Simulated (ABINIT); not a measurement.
# BeB2 (P6/mmm) in ABINIT: convergence with k mesh

Aim: find how far k mesh must go before the results for BeB2 settle, at PBE. This setting moves, with any that are tied to it; all else stays.

Program: ABINIT 10.8.3 (patched build). These are calculated values, not measurements. Logs are shortened: lines on timing, memory, paths and dates and some standing lists are left out, and cuts for length are marked. The log counts tension as positive stress, the text compression.

## 1. Starting point

Symmetry: P6/mmm, No. 191, hexagonal system. The conventional cell has a = 2.930 Å, b = 2.930 Å, c = 2.877 Å, α = 90.00°, β = 90.00°, γ = 120.00°. Around B (site symmetry -6m2) lie 3 B at 1.69 Å. Around Be (site symmetry 6/mmm) lie 12 B at 2.22 Å.

The cell comes from a database or a generator and needn't be the stable form of this composition.

## 2. With k mesh 2 × 2 × 2

run.abi

```
# Pseudopotentials
pp_dirpath "./"
pseudos "B.upf, Be.upf"

# Structure
acell 2.9296904481 2.9296904481 2.877335 Angstrom
rprim
     1.0000000000     0.0000000000     0.0000000000
    -0.5000000000     0.8660254038     0.0000000000
     0.0000000000     0.0000000000     1.0000000000
ntypat 2
znucl 5 4
natom 3
typat 1 1 2
xcart
     1.4648452242     0.8457287843     1.4386675000
    -0.0000000001     1.6914575690     1.4386675000
     0.0000000000     0.0000000000     0.0000000000 Angstrom

# Plane-wave basis
ecut 53.0

# k points
kptopt 1
ngkpt 2 2 2
nshiftk 1
shiftk 0.0 0.0 0.0

# Exchange and correlation
ixc 11

# Bands and occupations
nband 9
occopt 3
tsmear 0.00367493

# SCF cycle
nstep 100
tolvrs 1.0e-10

# Output
iomode 3
prtwf 0
prtden 0
prteig 0
prtebands 0
enunit 1
```

Potentials or basis: PseudoDojo NC SR PBE v0.4 stringent.

Command:

```bash
abinit run.abi > log 2>&1
```

run.abo:

```text
.Version 10.8.3 of ABINIT
 Symmetries : space group P6/m m m (#191); Bravais hP (primitive hexag.)
================================================================================
 Values of the parameters that define the memory need of the present run
     intxc =       0    ionmov =       0      iscf =       7    lmnmax =       4
     lnmax =       4     mgfft =      40  mpssoang =       2    mqgrid =    3001
     natom =       3  nloc_mem =       1    nspden =       1   nspinor =       1
    nsppol =       1      nsym =      24    n1xccc =    2501    ntypat =       2
    occopt =       3   xclevel =       2
       mpw =        1332          nfft =       57600          nkpt =           4
================================================================================
================================================================================

--------------------------------------------------------------------------------
------------- Echo of variables that govern the present computation ------------
--------------------------------------------------------------------------------
 -outvars: echo values of preprocessed input variables --------
            acell      5.5363125806E+00  5.5363125806E+00  5.4373751225E+00 Bohr
              amu      1.08110000E+01  9.01218200E+00
             ecut      5.30000000E+01 Hartree
           enunit           1
              ixc          11
         kptrlatt        2    0    0      0    2    0      0    0    2
          kptrlen      1.08747502E+01
            natom           3
            nband           9
            ngfft          40      40      36
             nkpt           4
            nstep         100
             nsym          24
           ntypat           2
           occopt           3
           prtden           0
        prtebands           0
           prteig           0
            prtwf           0
            rprim      1.0000000000E+00  0.0000000000E+00  0.0000000000E+00
[... 150 lines left out ...]
              =  2.929690448100  2.929690448100  2.877335000000 angstroms
 Fermi (or HOMO) energy (eV) =   9.63771   Average Vxc (eV)= -11.76490
 Eigenvalues (   eV  ) for nkpt=   4  k points:
 kpt#   1, nband=  9, wtk=  0.12500, kpt=  0.0000  0.0000  0.0000 (reduced coord)
 -93.30476   -6.48001    5.72987    7.99786    7.99786   11.64633   11.64633   13.37098
  17.47657
 prteigrs : prtvol=0 or 1, do not print more k-points.

--- !EnergyTerms
iteration_state     : {dtset: 1, }
comment             : Components of total free energy in Hartree
kinetic             :  1.38909354247246E+01
hartree             :  2.52116415683564E+00
xc                  : -5.03167957861320E+00
Ewald energy        : -1.31069941466795E+01
psp_core            :  6.71664748717665E-01
local_psp           : -9.32245755690621E+00
non_local_psp       : -9.59239261272285E+00
internal            : -1.99697595646439E+01
'-kT*entropy'       : -1.33239017227471E-05
total_energy        : -1.99697728885456E+01
total_energy_eV     : -5.43405203314734E+02
band_energy         : -6.20664216481941E+00
...

 Cartesian components of stress tensor (hartree/bohr^3)
  sigma(1 1)= -6.36490118E-04  sigma(3 2)=  0.00000000E+00
  sigma(2 2)= -6.36490119E-04  sigma(3 1)=  0.00000000E+00
  sigma(3 3)=  9.24163507E-04  sigma(2 1)=  0.00000000E+00

-Cartesian components of stress tensor (GPa)         [Pressure=  3.4208E+00 GPa]
- sigma(1 1)= -1.87261858E+01  sigma(3 2)=  0.00000000E+00
- sigma(2 2)= -1.87261858E+01  sigma(3 1)=  0.00000000E+00
- sigma(3 3)=  2.71898291E+01  sigma(2 1)=  0.00000000E+00

== END DATASET(S) ==============================================================
================================================================================

 -outvars: echo values of variables after computation  --------
            acell      5.5363125806E+00  5.5363125806E+00  5.4373751225E+00 Bohr
           etotal     -1.9969772889E+01
            fcart     -8.1060127535E-29 -4.6800086452E-29 -0.0000000000E+00
                       6.4848102028E-29  3.7440069162E-29 -0.0000000000E+00
                       1.6212025507E-29  9.3600172905E-30 -0.0000000000E+00
            rprim      1.0000000000E+00  0.0000000000E+00  0.0000000000E+00
                      -5.0000000000E-01  8.6602540380E-01  0.0000000000E+00
                       0.0000000000E+00  0.0000000000E+00  1.0000000000E+00
           strten     -6.3649011841E-04 -6.3649011855E-04  9.2416350690E-04
                       0.0000000000E+00  0.0000000000E+00  0.0000000000E+00
           xangst      1.4648452240E+00  8.4572878444E-01  1.4386675000E+00
                      -1.5043181625E-17  1.6914575689E+00  1.4386675000E+00
                       0.0000000000E+00  0.0000000000E+00  0.0000000000E+00
             xred      6.6666666667E-01  3.3333333333E-01  5.0000000000E-01
                       3.3333333333E-01  6.6666666667E-01  5.0000000000E-01
                       0.0000000000E+00  0.0000000000E+00  0.0000000000E+00
 Calculation completed.
```

Run time: 2.6 s. Hardware: 1 thread of Arm Neoverse V1, shared host; peak memory 0.06 GiB.

Results:

```yaml
Free_energy: -543.4052 eV
Pressure: 3.4 GPa
Band_gap_on_the_k_mesh: none (metal or under the smearing width)
Valence_electrons_inside_the_program's_atomic_spheres: B 2.90; Be 3.05
```

## 3. With k mesh 3 × 3 × 3

run.abi: that of step 2 with these lines changed.

```diff
@@ -24,3 +24,3 @@
 kptopt 1
-ngkpt 2 2 2
+ngkpt 3 3 3
 nshiftk 1
```

Potentials or basis: PseudoDojo NC SR PBE v0.4 stringent.

Command:

```bash
abinit run.abi > log 2>&1
```

It took 4 s on 1 thread of Arm Neoverse V1, shared host; peak memory 0.07 GiB.

It converged, with:

| Item | Value |
| --- | --- |
| Free energy | -543.9785 eV |
| Pressure | -0.6 GPa |
| Band gap on the k mesh | none (metal or under the smearing width) |
| Valence electrons inside the program's atomic spheres | B 2.88; Be 3.04 |

## 4. With k mesh 4 × 4 × 4

run.abi: that of step 3 with these lines changed.

```diff
@@ -24,3 +24,3 @@
 kptopt 1
-ngkpt 3 3 3
+ngkpt 4 4 4
 nshiftk 1
```

Command:

```bash
abinit run.abi > log 2>&1
```

Wall time 6.7 s (1 thread of Arm Neoverse V1, shared host); peak memory 0.07 GiB.

It converged, with:

```yaml
Free_energy: -544.4331 eV
Pressure: -1.9 GPa
Band_gap_on_the_k_mesh: none (metal or under the smearing width)
Valence_electrons_inside_the_program's_atomic_spheres: B 2.86; Be 3.06
```

## 5. With k mesh 6 × 6 × 5

run.abi: that of step 4 with these lines changed.

```diff
@@ -24,3 +24,3 @@
 kptopt 1
-ngkpt 4 4 4
+ngkpt 6 6 5
 nshiftk 1
```

Command:

```bash
abinit run.abi > log 2>&1
```

Wall time 12 s (1 thread of Arm Neoverse V1, shared host); peak memory 0.07 GiB.

Results (log left out):

```yaml
Free_energy: -544.4282 eV
Pressure: -0.8 GPa
Band_gap_on_the_k_mesh: none (metal or under the smearing width)
Valence_electrons_inside_the_program's_atomic_spheres: B 2.86; Be 3.06
```

## 6. With k mesh 8 × 8 × 7

run.abi: that of step 5 with these lines changed.

```diff
@@ -24,3 +24,3 @@
 kptopt 1
-ngkpt 6 6 5
+ngkpt 8 8 7
 nshiftk 1
```

Potentials or basis: PseudoDojo NC SR PBE v0.4 stringent.

Command:

```bash
abinit run.abi > log 2>&1
```

Wall time 21 s (1 thread of Arm Neoverse V1, shared host); peak memory 0.08 GiB.

The run converged. Its results:

| Item | Value |
| --- | --- |
| Free energy | -544.3507 eV |
| Pressure | -0.3 GPa |
| Band gap on the k mesh | none (metal or under the smearing width) |
| Valence electrons inside the program's atomic spheres | B 2.86; Be 3.06 |

## 7. With k mesh 9 × 9 × 8

run.abi: that of step 6 with these lines changed.

```diff
@@ -24,3 +24,3 @@
 kptopt 1
-ngkpt 8 8 7
+ngkpt 9 9 8
 nshiftk 1
```

Command:

```bash
abinit run.abi > log 2>&1
```

Run time: 31 s. Hardware: 1 thread of Arm Neoverse V1, shared host; peak memory 0.09 GiB.

It converged, with:

```yaml
Free_energy: -544.3719 eV
Pressure: -0.5 GPa
Band_gap_on_the_k_mesh: none (metal or under the smearing width)
Valence_electrons_inside_the_program's_atomic_spheres: B 2.86; Be 3.06
```

## 8. With k mesh 10 × 10 × 9

run.abi: that of step 7 with these lines changed.

```diff
@@ -24,3 +24,3 @@
 kptopt 1
-ngkpt 9 9 8
+ngkpt 10 10 9
 nshiftk 1
```

Command:

```bash
abinit run.abi > log 2>&1
```

Run time: 36 s. Hardware: 1 thread of Arm Neoverse V1, shared host; peak memory 0.09 GiB.

It converged, with:

```
Free energy                                           : -544.3751 eV
Pressure                                              : -0.4 GPa
Band gap on the k mesh                                : none (metal or under the smearing width)
Valence electrons inside the program's atomic spheres : B 2.86; Be 3.06
```

## 9. With k mesh 12 × 12 × 11

run.abi: that of step 8 with these lines changed.

```diff
@@ -24,3 +24,3 @@
 kptopt 1
-ngkpt 10 10 9
+ngkpt 12 12 11
 nshiftk 1
```

Potentials or basis: PseudoDojo NC SR PBE v0.4 stringent.

Command:

```bash
abinit run.abi > log 2>&1
```

Run time: 58 s. Hardware: 1 thread of Arm Neoverse V1, shared host; peak memory 0.11 GiB.

Results (log left out):

| Property | Result |
| --- | --- |
| Free energy | -544.3655 eV |
| Pressure | -0.4 GPa |
| Band gap on the k mesh | none (metal or under the smearing width) |
| Valence electrons inside the program's atomic spheres | B 2.86; Be 3.06 |

## 10. With k mesh 15 × 15 × 14

run.abi: that of step 9 with these lines changed.

```diff
@@ -24,3 +24,3 @@
 kptopt 1
-ngkpt 12 12 11
+ngkpt 15 15 14
 nshiftk 1
```

Command:

```bash
abinit run.abi > log 2>&1
```

It took 1.8 min on 1 thread of Arm Neoverse V1, shared host; peak memory 0.15 GiB.

It converged, with:

```
Free energy                                           : -544.3703 eV
Pressure                                              : -0.5 GPa
Band gap on the k mesh                                : none (metal or under the smearing width)
Valence electrons inside the program's atomic spheres : B 2.86; Be 3.06
```

## 11. Result

| k mesh | energy less the tightest run, at zero smearing (meV/atom) | pressure (GPa) | SCF cycles | CPU time (s) | peak memory (GiB) |
| --- | --- | --- | --- | --- | --- |
| 2 × 2 × 2 | 319.29 | 3.42 | 8 | 2.6 | 0.06 |
| 3 × 3 × 3 | 132.06 | -0.64 | 7 | 4 | 0.07 |
| 4 × 4 × 4 | -19.88 | -1.87 | 8 | 6.7 | 0.07 |
| 6 × 6 × 5 | -20.47 | -0.84 | 8 | 12 | 0.07 |
| 8 × 8 × 7 | 7.84 | -0.28 | 8 | 21 | 0.08 |
| 9 × 9 × 8 | -0.60 | -0.49 | 8 | 31 | 0.09 |
| 10 × 10 × 9 | -1.32 | -0.43 | 8 | 36 | 0.09 |
| 12 × 12 × 11 | 2.26 | -0.42 | 8 | 58 | 0.11 |
| 15 × 15 × 14 | 0.00 | -0.46 | 8 | 110 | 0.15 |

Against the tightest run, the pressure stays within 0.1 GPa from 9 × 9 × 8 on. Not settled before the last step: the energy (to 1 meV/atom). Meshes of other sizes hit other points, so gaps and Fermi surfaces needn't settle smoothly. The tightest run that finished is the yardstick and may itself not be fully converged.
